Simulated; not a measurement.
Write the native input for the program that does the following.

```yaml
Task: relaxation of cell and atoms
Functional: PBE
Potentials_or_basis: built-in PAW
Cutoff: "420 eV (not typed: the program's choice for these potentials)"
k_mesh: 9 × 9 × 5
Occupations: fermi-dirac, width 0.05 eV
Spin: no spin polarisation
Target_pressure_GPa: 0
```

CuO:

```
Cu O
1.0
     1.99097   -2.15355    0.00000
     1.99097    2.15355    0.00000
     0.00000    0.00000    5.15593
Cu O
2 2
Direct
  0.50000 0.00000 0.00000
  0.00000 0.50000 0.50000
  0.50000 0.50000 0.25000
  0.50000 0.50000 0.75000
```

Measurements of this composition are mostly on another form, of space group No. 15.

The input as run:

input.yaml

```yaml
crystal:
  lattice:
    - [1.990968, -2.15355, 0.0]
    - [1.990968, 2.15355, 0.0]
    - [0.0, 0.0, 5.155928]
  atoms:
    - { symbol: Cu, position: [0.5, 0.0, 0.0] }
    - { symbol: Cu, position: [0.0, 0.5, 0.5] }
    - { symbol: O, position: [0.5, 0.5, 0.25] }
    - { symbol: O, position: [0.5, 0.5, 0.75] }
hamiltonian:
  xc: pbe
  pseudopotentials: { kind: paw }
kpoints:
  mp_grid: { grid: [9, 9, 5] }
scf:
  occupations: { method: fermi_dirac, width: 0.05 }
output:
  forces: true
  stress: true
  eigenvalues: true
  write_density: true
  write_potential: true
  elf: true
  volumetric_format: npy
relax:
  f_tol: 0.01
  max_steps: 40
  cell: { stress_tol: 0.05 }
```

Potentials or basis: built-in PAW.

The run is started by

```bash
$ dft run input.yaml --threads 2 --pin off --max-ram 5632MiB --backend cpu --events-out ev --progress --plain --runs-dir out
```

It gave:

```yaml
Relaxed_volume: 11.20 Å³/atom
Relaxed_cell: a = 2.950 Å, b = 2.950 Å, c = 5.149 Å, α = 90.00°, β = 90.00°, γ = 90.15°
Space_group_after_relaxing_to_0.05_Å: P4_2/mmc (No. 131)
Energy_gained_by_relaxing: 2.4 meV/atom
Ionic_steps: 11
Pressure_after_relaxing: 0.0 GPa
Band_gap_on_the_k_mesh: none (metal or under the smearing width)
```

Caveat: the plane-wave basis is chosen anew once the cell has moved, so the energies of steps on either side of that aren't comparable; the pressure holds a Pulay correction of +0.6 GPa for the finite cutoff; the run has no spin polarisation; semilocal functionals often make such compounds metallic where correlation or magnetic order opens a gap, which also shifts bond lengths.

Run time: 35 s on 2 threads of Arm Neoverse V1 (shared host), peak memory 0.38 GiB.
